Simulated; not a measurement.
# Two structures of Ta2Si under several functionals

Plane-wave DFT with scalar-relativistic PAW potentials (420 eV, r2SCAN 500 eV). Each structure was relaxed within its symmetry at each level.
A. I4/mcm, 6 atoms in the computed cell, a = 6.193 Å, c = 5.083 Å; sites (symmetry × multiplicity) Ta m.2m × 8, Si 422 × 4
B. P-3m1, 3 atoms in the computed cell, a = 3.333 Å, c = 5.518 Å; sites (symmetry × multiplicity) Ta 3m. × 2, Si -3m. × 1
(cells at PBE)

**Question.** Does the choice of functional change which is lower?

**Answer.**
```tsv
level	E(B) − E(A) (meV/atom)	V(A) (Å³/atom)	V(B) (Å³/atom)
PBE	553	16.24	17.69
PBEsol	586	15.82	17.16
```

No: at every level A is lower; the difference varies by 32 meV/atom between levels. Functionals that bind more strongly (LDA, PBEsol, a dispersion term) tend to favour the denser structure.

Spin–orbit coupling is left out, which can shift energies with elements as heavy as these.

Cost: 4 timed runs behind this (inputs of 3 to 6 atoms) took 10 s to 2.1 min of wall time each, on 1 to 2 threads of Arm Neoverse V1 or Intel Xeon 6975P-C (Granite Rapids), where recorded. Some hosts were shared with other jobs. The program was a development build.
